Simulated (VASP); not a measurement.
# K (P4/mmm) in VASP: reference runs

How does K come out in PBE? The cell is run as given and disturbed.

Everything below comes from runs of VASP 6.6.1. Logs are shortened: lines on timing, memory, paths and dates and some standing lists are left out, and cuts for length are marked.

## (1) The structure

The structure is tetragonal, space group P4/mmm (No. 123). The conventional cell has a = 10.080 Å, b = 10.080 Å, c = 4.325 Å, α = 90.00°, β = 90.00°, γ = 90.00°. K (site symmetry 4/mmm) is surrounded by 2 K at 4.32 Å.

This isn't the form of K at room conditions, which is bcc.

## (2) Single point, PBE

File INCAR:

```
PREC = Accurate
ENCUT = 520
EDIFF = 1E-7
ISMEAR = -1
SIGMA = 0.05
LREAL = False
LASPH = True
NELM = 100
ALGO = Normal
ISIF = 2
LWAVE = False
LCHARG = False
GGA = PE
NBANDS = 10
```

File KPOINTS:

```
Automatic mesh
0
Gamma
  3 3 6
```

File POSCAR:

```
K
1.0
   10.0796055900      0.0000000000      0.0000000000
    0.0000000000     10.0796055900      0.0000000000
    0.0000000000      0.0000000000      4.3245983300
K
1
Direct
    0.0000000000      0.0000000000      0.0000000000
```

Potentials or basis: VASP PAW PBE potentials, release 64 (K_sv).

Launch:

```console
$ cat potpaw_PBE.64/K_sv/POTCAR > POTCAR
$ mpirun -np 1 vasp_std > vasp.out
```

OUTCAR:

```text
PREC = Accurate
   ENCUT = 520
   EDIFF = 1E-7
   ISMEAR = -1
   LREAL = False
   LASPH = True
   NELM = 100
   ISIF = 2
   GGA = PE

 ion  position               nearest neighbor table
   1  0.000  0.000  0.000-

  LATTYP: Found a simple tetragonal cell.
 ALAT       =    10.0796055900
 C/A-ratio  =     0.4290443997

  Lattice vectors:

 A1 = (  10.0796055900,   0.0000000000,   0.0000000000)
 A2 = (   0.0000000000,  10.0796055900,   0.0000000000)
 A3 = (   0.0000000000,   0.0000000000,   4.3245983300)

Analysis of symmetry for initial positions (statically):
=====================================================================
 Subroutine PRICEL returns:
 Original cell was already a primitive cell.

 Routine SETGRP: Setting up the symmetry group for a
 simple tetragonal supercell.

 Subroutine GETGRP returns: Found 16 space group operations
 (whereof 16 operations were pure point group operations)
 out of a pool of 16 trial point group operations.

The static configuration has the point symmetry D_4h.

Analysis of symmetry for dynamics (positions and initial velocities):
=====================================================================
 Subroutine PRICEL returns:
 Original cell was already a primitive cell.

 Routine SETGRP: Setting up the symmetry group for a
 simple tetragonal supercell.

 Subroutine GETGRP returns: Found 16 space group operations
 (whereof 16 operations were pure point group operations)
 out of a pool of 16 trial point group operations.

The dynamic configuration has the point symmetry D_4h.

 Subroutine INISYM returns: Found 16 space group operations
 (whereof 16 operations are pure point group operations),
 and found     1 'primitive' translations

----------------------------------------------------------------------------------------

                                     Primitive cell

  volume of cell :     439.3725

  direct lattice vectors                    reciprocal lattice vectors
    10.079605590  0.000000000  0.000000000     0.099210231  0.000000000  0.000000000
     0.000000000 10.079605590  0.000000000     0.000000000  0.099210231  0.000000000
     0.000000000  0.000000000  4.324598330     0.000000000  0.000000000  0.231235348

  length of vectors
    10.079605590 10.079605590  4.324598330     0.099210231  0.099210231  0.231235348

  position of ions in fractional coordinates (direct lattice)
     0.000000000  0.000000000  0.000000000

  ion indices of the primitive-cell ions
   primitive index   ion index
                 1           1

----------------------------------------------------------------------------------------

 KPOINTS: Automatic mesh

Automatic generation of k-mesh.
 Grid dimensions read from file:
 generate k-points for:    3    3    6

 Generating k-lattice:

  Cartesian coordinates                     Fractional coordinates (reciprocal lattice)
     0.033070077  0.000000000  0.000000000     0.333333333  0.000000000  0.000000000
     0.000000000  0.033070077  0.000000000     0.000000000  0.333333333  0.000000000
     0.000000000  0.000000000  0.038539225     0.000000000  0.000000000  0.166666667

  Length of vectors
     0.033070077  0.033070077  0.038539225

  Shift w.r.t. Gamma in fractional coordinates (k-lattice)
     0.000000000  0.000000000  0.000000000

 Subroutine IBZKPT returns following result:
 ===========================================

 Found     12 irreducible k-points:

 Following reciprocal coordinates:
            Coordinates               Weight
  0.000000  0.000000  0.000000      1.000000
  0.333333  0.000000  0.000000      4.000000
  0.333333  0.333333  0.000000      4.000000
  0.000000  0.000000  0.166667      2.000000
  0.333333  0.000000  0.166667      8.000000
  0.333333  0.333333  0.166667      8.000000
  0.000000  0.000000  0.333333      2.000000
  0.333333  0.000000  0.333333      8.000000
  0.333333  0.333333  0.333333      8.000000
  0.000000  0.000000  0.500000      1.000000
  0.333333  0.000000  0.500000      4.000000
  0.333333  0.333333  0.500000      4.000000
   k-points           NKPTS =     12   k-points in BZ     NKDIM =     12   number of bands    NBANDS=     10
   number of dos      NEDOS =    301   number of ions     NIONS =      1
   total plane-waves  NPLWV = 204800
   dimension x,y,z NGX =    80 NGY =   80 NGZ =   32
   dimension x,y,z NGXF=   160 NGYF=  160 NGZF=   64
   ions per type =               1
   NGX,Y,Z   is equivalent  to a cutoff of  13.19, 13.19, 12.30 a.u.
   NGXF,Y,Z  is equivalent  to a cutoff of  26.39, 26.39, 24.60 a.u.
 SYSTEM =  unknown system
   PREC   = accura    normal or accurate (medium, high low for compatibility)
   ISTART =      0    job   : 0-new  1-cont  2-samecut
   ICHARG =      2    charge: 1-file 2-atom 10-const
   ISPIN  =      1    spin polarized calculation?
   LNONCOLLINEAR =      F non collinear calculations
   LSORBIT =      F    spin-orbit coupling
   LASPH  =      T    aspherical Exc in radial PAW
   ENCUT  =  520.0 eV  38.22 Ry    6.18 a.u.  18.74 18.74  8.04*2*pi/ulx,y,z
   NELM   =    100;   NELMIN=  2; NELMDL= -5     # of ELM steps
   EDIFF  = 0.1E-06   stopping-criterion for ELM
   LREAL  =      F    real-space projection
   EDIFFG = 0.1E-05   stopping-criterion for IOM
   NSW    =      0    number of steps for IOM
   IBRION =     -1    ionic relax: 0-MD 1-quasi-New 2-CG
   NFREE  =      0    steps in history (QN), initial steepest desc. (CG)
   ISIF   =      2    stress and relaxation
   ISYM   =      2    0-nonsym 1-usesym 2-fastsym
   POTIM  = 0.5000    time-step for ionic-motion
   TEBEG  =    0.0;   TEEND  =   0.0 temperature during run
   PSTRESS=    0.0 pullay stress
   NELECT =       9.0000    total number of electrons
   NUPDOWN=      -1.0000    fix difference up-down
   EMIN   =  10.00;   EMAX   =-10.00  energy-range for DOS
   EFERMI =   0.00;   METHOD = LEGACY
   ISMEAR =    -1;   SIGMA  =   0.05  broadening in eV -4-tet -1-fermi 0-gaus
   EFERMI_NEDOS =   21; number of points for ismear=-14 and -15
   IALGO  =     38    algorithm
   IMIX   =      4    mixing-type and parameters
     AMIX     =   0.40;   BMIX     =  1.00
     AMIX_MAG =   1.60;   BMIX_MAG =  1.00
  volume/ion in A,a.u.               =     439.37      2965.03
  Fermi-wavevector in a.u.,A,eV,Ry     =   0.447931  0.846467  2.729906  0.200642
  Thomas-Fermi vector in A             =   1.427117
   LORBIT       =      0    0 simple, 1 ext, 2 COOP (PROOUT), +10 PAW based schemes
   GGA     = PE    functional components
   LHFCALC =     F    Hartree Fock is set to
   AEXX    =    0.0000 exact exchange contribution
   IVDW    =     0    specifies the selected vdW correction
   LEPSILON=     F    determine dielectric tensor
   LRPA    =     F    only Hartree local field effects (RPA)
 non-spin polarized calculation
  energy-cutoff  :      520.00
  volume of cell :      439.37
 maximum number of plane-waves:     11872
 NGX is ok and might be reduce to    80
   NGX = 37   NGY = 37   NGZ = 17

 number of electron       9.0000000 magnetization

 Free energy of the ion-electron system (eV)
  ---------------------------------------------------
  ext. energy  EPLUGINS =         0.00000000
  ---------------------------------------------------
  free energy    TOTEN  =        -0.58282519 eV

  energy without entropy =       -0.58251124  energy(sigma->0) =       -0.58266822

 E-fermi :  -1.9241     XC(G=0):  -2.0528

 val. band max:       -2.2840146669   @ k =   0.3333   0.3333   0.1667
 cond. band min:      -1.5855961065   @ k =   0.0000   0.0000   0.3333
 fundamental gap:      0.6984185604
 Fermi energy:        -1.9240513814

 k-point     1 :       0.0000    0.0000    0.0000
  band No.  band energies     occupation
      1     -34.5543      2.00000
      2     -18.0444      2.00000
      3     -18.0444      2.00000
      4     -17.9643      2.00000
      5      -2.6025      2.00000
      6      -0.5760      0.00000
      7      -0.5760      0.00000
      8      -0.0998      0.00000
      9       0.1529      0.00000
     10       0.7643      0.00000

 k-point     2 :       0.3333    0.0000    0.0000
  band No.  band energies     occupation
      1     -34.5543      2.00000
      2     -18.0444      2.00000
      3     -18.0444      2.00000
      4     -17.9643      2.00000
      5      -2.5768      2.00000
      6      -0.9051      0.00000
      7      -0.5380      0.00000
      8       0.0884      0.00000
      9       0.5415      0.00000
     10       0.6367      0.00000

 k-point     3 :       0.3333    0.3333    0.0000
  band No.  band energies     occupation
      1     -34.5543      2.00000
      2     -18.0444      2.00000
      3     -18.0444      2.00000
      4     -17.9643      2.00000
      5      -2.5522      1.99999
      6      -0.8602      0.00000
      7      -0.8361      0.00000
      8       0.1630      0.00000
      9       0.6412      0.00000
     10       0.7224      0.00000

 k-point     4 :       0.0000    0.0000    0.1667
  band No.  band energies     occupation
      1     -34.5533      2.00000
      2     -18.0424      2.00000
      3     -18.0424      2.00000
      4     -17.9842      2.00000
      5      -2.3374      1.99949
      6      -0.4119      0.00000
      7      -0.4119      0.00000
      8       0.1441      0.00000
      9       0.3665      0.00000
     10       0.9605      0.00000
[... 66 lines left out ...]
 k-point    10 :       0.0000    0.0000    0.5000
  band No.  band energies     occupation
      1     -34.5504      2.00000
      2     -18.0430      2.00000
      3     -18.0364      2.00000
      4     -18.0364      2.00000
      5      -0.5850      0.00000
      6      -0.3014      0.00000
      7       0.4194      0.00000
      8       0.4194      0.00000
      9       1.4704      0.00000
     10       1.4704      0.00000

 k-point    11 :       0.3333    0.0000    0.5000
  band No.  band energies     occupation
      1     -34.5504      2.00000
      2     -18.0430      2.00000
      3     -18.0364      2.00000
      4     -18.0364      2.00000
      5      -0.5611      0.00000
      6      -0.2580      0.00000
      7       0.3328      0.00000
      8       0.4276      0.00000
      9       1.1241      0.00000
     10       1.5113      0.00000

 k-point    12 :       0.3333    0.3333    0.5000
  band No.  band energies     occupation
      1     -34.5504      2.00000
      2     -18.0430      2.00000
      3     -18.0364      2.00000
      4     -18.0364      2.00000
      5      -0.5385      0.00000
      6      -0.2156      0.00000
      7       0.3452      0.00000
      8       0.3474      0.00000
      9       1.1781      0.00000
     10       1.1869      0.00000

------------------------ aborting loop because EDIFF is reached ----------------------------------------

  FORCE on cell =-STRESS in cart. coord.  units (eV):
  Direction    XX          YY          ZZ          XY          YZ          ZX
  --------------------------------------------------------------------------------------
  -------------------------------------------------------------------------------------
  Total       -0.0133700     -0.0133700     -0.1743788      0.0000000     -0.0000000     -0.0000000
  in kB       -0.0487538     -0.0487538     -0.6358746      0.0000000     -0.0000000     -0.0000000
  external PRESSURE =      -0.2444607 kB  Pullay stress =       0.0000000 kB

 VOLUME and BASIS-vectors are now :
 -----------------------------------------------------------------------------
  energy-cutoff  :      520.00
  volume of cell :      439.37
      direct lattice vectors                 reciprocal lattice vectors
    10.079605590  0.000000000  0.000000000     0.099210231  0.000000000  0.000000000
     0.000000000 10.079605590  0.000000000     0.000000000  0.099210231  0.000000000
     0.000000000  0.000000000  4.324598330     0.000000000  0.000000000  0.231235348

 POSITION                                       TOTAL-FORCE (eV/Angst)
 -----------------------------------------------------------------------------------
      0.00000      0.00000      0.00000         0.000000      0.000000      0.000000
 -----------------------------------------------------------------------------------
    total drift:                                0.000000      0.000000      0.000000

  FREE ENERGIE OF THE ION-ELECTRON SYSTEM (eV)
  ---------------------------------------------------
  free  energy   TOTEN  =        -0.5828251895 eV

  energy  without entropy=       -0.5825112440  energy(sigma->0) =       -0.58266822
```

Run time: 1.7 min. Hardware: 1 thread of Intel Xeon Platinum 8175M at 2.50GHz (Skylake/Cascade Lake), shared host; peak memory 0.46 GiB.

Results:

| Item | Value |
| --- | --- |
| Free energy | -0.5828 eV |
| Pressure | 0.0 GPa |
| Band gap on the k mesh | none (metal or under the smearing width) |

(Continued in part 2 of 2.)
